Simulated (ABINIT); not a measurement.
# HgSe (F-43m) in ABINIT: reference runs, part 2 of 2

ABINIT 10.8.3 (patched build).

## 3. Single point, PBE (atoms moved at random, drawn with an rms of 0.05 Å)

The input, run.abi:

```
# Pseudopotentials
pp_dirpath "./"
pseudos "Hg.GGA_PBE-JTH.xml, Se.GGA_PBE-JTH.xml"

# Structure
acell 4.2977950161 4.2977950161 4.2977950161 Angstrom
rprim
     0.0000000000     0.7071067812     0.7071067812
     0.7071067812     0.0000000000     0.7071067812
     0.7071067812     0.7071067812     0.0000000000
ntypat 2
znucl 80 34
natom 2
typat 1 2
xred
     0.0052780000    -0.0082520000     0.0109270000
     0.7544600000     0.7348360000     0.7605280000
chkprim 0
chksymtnons 0
tolsym 1.0e-6

# Plane-wave basis
ecut 19.0
pawecutdg 38.0

# k points
kptopt 1
ngkpt 8 8 8
nshiftk 1
shiftk 0.0 0.0 0.0

# Exchange and correlation
ixc 11

# Bands and occupations
nband 13
occopt 3
tsmear 0.00183747

# SCF cycle
nstep 100
tolvrs 1.0e-9

# Output
iomode 3
prtwf 0
prtden 0
prteig 0
prtebands 0
enunit 1
```

Potentials or basis: JTH PAW PBE v2.0.

Command:

```sh
> abinit run.abi > log 2>&1
```

run.abo:

```text
.Version 10.8.3 of ABINIT
 Symmetries : space group P1 (#  1); Bravais aP (primitive triclinic)
================================================================================
 Values of the parameters that define the memory need of the present run
     intxc =       0    ionmov =       0      iscf =      17    lmnmax =      18
     lnmax =       6     mgfft =      32  mpssoang =       3    mqgrid =    3001
     natom =       2  nloc_mem =       2    nspden =       1   nspinor =       1
    nsppol =       1      nsym =       1    n1xccc =       1    ntypat =       2
    occopt =       3   xclevel =       2
       mpw =        1514          nfft =       32768          nkpt =         260
 PAW method is used; the additional fine FFT grid is defined by:
   mgfftf=        48    nfftf =    110592
================================================================================
================================================================================

--------------------------------------------------------------------------------
------------- Echo of variables that govern the present computation ------------
--------------------------------------------------------------------------------
 -outvars: echo values of preprocessed input variables --------
            acell      8.1216555257E+00  8.1216555257E+00  8.1216555257E+00 Bohr
              amu      2.00590000E+02  7.89600000E+01
          chkprim           0
      chksymtnons           0
             ecut      1.90000000E+01 Hartree
           enunit           1
                       outvar_i_n : Printing only first  50 k-points.
              ixc          11
                       outvar_i_n : Printing only first  50 k-points.
         kptrlatt        8    0    0      0    8    0      0    0    8
          kptrlen      6.49732442E+01
            natom           2
            nband          13
            ngfft          32      32      32
          ngfftdg          48      48      48
             nkpt         260
            nstep         100
             nsym           1
           ntypat           2
                       prtocc : prtvol=0, do not print more k-points.
           occopt           3
        pawecutdg      3.80000000E+01 Hartree
         pawxcdev           0
           prtden           0
        prtebands           0
           prteig           0
            prtwf           0
            rprim      0.0000000000E+00  7.0710678120E-01  7.0710678120E-01
                       7.0710678120E-01  0.0000000000E+00  7.0710678120E-01
                       7.0710678120E-01  7.0710678120E-01  0.0000000000E+00
          spgroup           1
           tolsym      1.00000000E-06
           tolvrs      1.00000000E-09
           tsmear      1.83747000E-03 Hartree
            typat      1  2
           useylm           1
                       outvars : Printing only first  50 k-points.
           xangst      8.1293250002E-03  4.9246995001E-02 -9.0379860003E-03
                       4.5444111961E+00  4.6040485321E+00  4.5259705441E+00
            xcart      1.5362197839E-02  9.3063333077E-02 -1.7079318270E-02
                       8.5876925642E+00  8.7003907961E+00  8.5528447823E+00
             xred      5.2780000000E-03 -8.2520000000E-03  1.0927000000E-02
                       7.5446000000E-01  7.3483600000E-01  7.6052800000E-01
            znucl       80.00000   34.00000

================================================================================

 chkinp: Checking input parameters for consistency.

================================================================================
== DATASET  1 ==================================================================

--- !DatasetInfo
iteration_state: {dtset: 1, }
dimensions: {natom: 2, nkpt: 260, mband: 13, nsppol: 1, nspinor: 1, nspden: 1, mpw: 1514, }
cutoff_energies: {ecut:  19.0, pawecutdg:  38.0, }
electrons: {nelect:   1.80000000E+01, charge:   0.00000000E+00, occopt:   3.00000000E+00, tsmear:   1.83747000E-03, }
meta: {optdriver: 0, ionmov: 0, optcell: 0, iscf: 17, paral_kgb: 0, }
...

 Exchange-correlation functional for the present dataset will be:
  GGA: Perdew-Burke-Ernzerhof functional - ixc=11
[... 109 lines left out ...]
- [ -1.72566275E-03,  -1.12325706E-04,  -1.83072136E-03, ]
- [  1.72566275E-03,   1.12325706E-04,   1.83072136E-03, ]
force_length_stats: {min:   2.51834662E-03, max:   2.51834662E-03, mean:   2.51834662E-03, }
...

 Integrated electronic density in atomic spheres:
 ------------------------------------------------
 Atom  Sphere_radius  Integrated_density
    1        2.40020          9.96816418
    2        2.21132          3.93231325

================================================================================

 ----iterations are completed or convergence reached----

 Mean square residual over all n,k,spin=   24.133E-10; max=  15.802E-07
 reduced coordinates (array xred) for    2 atoms
       0.005278000000     -0.008252000000      0.010927000000
       0.754460000000      0.734836000000      0.760528000000
 rms dE/dt=  1.4754E-02; max dE/dt=  2.0423E-02; dE/dt below (all hartree)
    1       0.011177933812      0.020423103359      0.010548317585
    2      -0.011139429489     -0.020424654584     -0.010562368214

 cartesian coordinates (angstrom) at end:
    1      0.00812932500025     0.04924699500149    -0.00903798600027
    2      4.54441119613739     4.60404853213919     4.52597054413683

 cartesian forces (hartree/bohr) at end:
    1     -0.00172566274846    -0.00011232570560    -0.00183072135889
    2      0.00172566274846     0.00011232570560     0.00183072135889
 frms,max,avg= 1.4539681E-03 1.8307214E-03   2.355E-06 -1.132E-06 -2.220E-06 h/b

 cartesian forces (eV/Angstrom) at end:
    1     -0.08873714635306    -0.00577602001654    -0.09413947731126
    2      0.08873714635306     0.00577602001654     0.09413947731126
 frms,max,avg= 7.4766046E-02 9.4139477E-02   1.211E-04 -5.821E-05 -1.142E-04 e/A
 length scales=  8.121655525720  8.121655525720  8.121655525720 bohr
              =  4.297795016100  4.297795016100  4.297795016100 angstroms
 Fermi (or HOMO) energy (eV) =   1.40547   Average Vxc (eV)=  -8.96011
 Eigenvalues (   eV  ) for nkpt= 260  k points:
 kpt#   1, nband= 13, wtk=  0.00195, kpt=  0.0000  0.0000  0.0000 (reduced coord)
 -12.13090   -5.86374   -5.83392   -5.79020   -5.08431   -5.08360    0.41824    1.34778
   1.35173    1.35261    6.83308    6.84987    6.86835
 prteigrs : prtvol=0 or 1, do not print more k-points.

--- !EnergyTerms
iteration_state     : {dtset: 1, }
comment             : Components of total free energy in Hartree
kinetic             :  1.39673012665627E+01
hartree             :  1.20784122657511E+01
xc                  : -9.55430329300770E+00
Ewald energy        : -4.09515834959317E+01
psp_core            :  3.51474053463638E+00
local_psp           : -3.42808008121993E+01
PAW spherical_terms :  3.41524727132649E+00
internal            : -5.18109862628620E+01
'-kT*entropy'       : -2.19890073365801E-05
total_energy        : -5.18110082518694E+01
total_energy_eV     : -1.40984935733533E+03
...

--- !EnergyTermsDC
iteration_state     : {dtset: 1, }
comment             : '"Double-counting" decomposition of free energy'
band_energy         : -3.08306156986289E+00
Ewald energy        : -4.09515834959317E+01
psp_core            :  3.51474053463638E+00
xc_dc               : -1.41125593422963E+01
PAW spherical_terms :  2.82148935285606E+00
internal            : -5.18109745205985E+01
'-kT*entropy'       : -2.19890073365801E-05
total_energy_dc     : -5.18109965096058E+01
total_energy_dc_eV  : -1.40984903781206E+03
...

--- !EnergyTermsWithPAWCore
iteration_state     : {dtset: 1, }
comment             : 'Components of total free energy, including PAW core contributions'
Total energy        : -2.20528227479143E+04
Total energy DC     : -2.20528227361720E+04
Total energy (eV)   : -6.00087877607651E+05
Total energy DC (eV): -6.00087877288128E+05
...

 Cartesian components of stress tensor (hartree/bohr^3)
  sigma(1 1)= -1.66124730E-04  sigma(3 2)=  1.46058697E-05
  sigma(2 2)= -1.66634281E-04  sigma(3 1)=  1.37605473E-06
  sigma(3 3)= -1.66069328E-04  sigma(2 1)=  1.55087013E-05

-Cartesian components of stress tensor (GPa)         [Pressure=  4.8920E+00 GPa]
- sigma(1 1)= -4.88755830E+00  sigma(3 2)=  4.29719523E-01
- sigma(2 2)= -4.90254981E+00  sigma(3 1)=  4.04849278E-02
- sigma(3 3)= -4.88592832E+00  sigma(2 1)=  4.56281744E-01

== END DATASET(S) ==============================================================
================================================================================

 -outvars: echo values of variables after computation  --------
            acell      8.1216555257E+00  8.1216555257E+00  8.1216555257E+00 Bohr
           etotal     -5.1810996510E+01
            fcart     -1.7256627485E-03 -1.1232570560E-04 -1.8307213589E-03
                       1.7256627485E-03  1.1232570560E-04  1.8307213589E-03
            rprim      0.0000000000E+00  7.0710678120E-01  7.0710678120E-01
                       7.0710678120E-01  0.0000000000E+00  7.0710678120E-01
                       7.0710678120E-01  7.0710678120E-01  0.0000000000E+00
           strten     -1.6612473004E-04 -1.6663428118E-04 -1.6606932809E-04
                       1.4605869731E-05  1.3760547276E-06  1.5508701261E-05
           xangst      8.1293250002E-03  4.9246995001E-02 -9.0379860003E-03
                       4.5444111961E+00  4.6040485321E+00  4.5259705441E+00
             xred      5.2780000000E-03 -8.2520000000E-03  1.0927000000E-02
                       7.5446000000E-01  7.3483600000E-01  7.6052800000E-01
 Calculation completed.
```

What came out:

- Free energy: -1409.8490 eV
- Pressure: 4.9 GPa
- Largest force: 0.129 eV/Å
- Band gap on the k mesh: none (metal or under the smearing width)
- Valence electrons inside the program's atomic spheres: Hg 9.97; Se 3.93

Forces in eV/Å, atoms in the order of the input:
```
Hg  -0.089 -0.006 -0.094
Se   0.089  0.006  0.094
```

Stress tensor (GPa, compression positive):
```
 4.89 -0.46 -0.04
-0.46  4.90 -0.43
-0.04 -0.43  4.89
```

Levels at points of the mesh, in eV from the Fermi level:
| k point | band 7 | band 8 | band 9 | band 10 | band 11 | band 12 |
| --- | --- | --- | --- | --- | --- | --- |
| (0.00, 0.00, 0.00) | -0.99 | -0.06 | -0.05 | -0.05 | 5.43 | 5.44 |
| (0.50, 0.00, 0.00) | -5.59 | -1.08 | -0.99 | 1.07 | 6.12 | 6.31 |
| (0.00, 0.50, 0.00) | -5.64 | -1.09 | -1.03 | 1.12 | 6.17 | 6.30 |
| (0.50, 0.50, 0.00) | -5.15 | -2.37 | -2.36 | 2.72 | 2.96 | 8.43 |
| (0.00, 0.00, 0.50) | -5.59 | -1.08 | -0.99 | 1.07 | 6.12 | 6.31 |
| (0.50, 0.00, 0.50) | -5.16 | -2.37 | -2.36 | 2.73 | 2.94 | 8.43 |
| (0.00, 0.50, 0.50) | -5.15 | -2.37 | -2.36 | 2.72 | 2.95 | 8.43 |
| (0.50, 0.50, 0.50) | -5.51 | -1.02 | -0.98 | 1.00 | 6.14 | 6.23 |
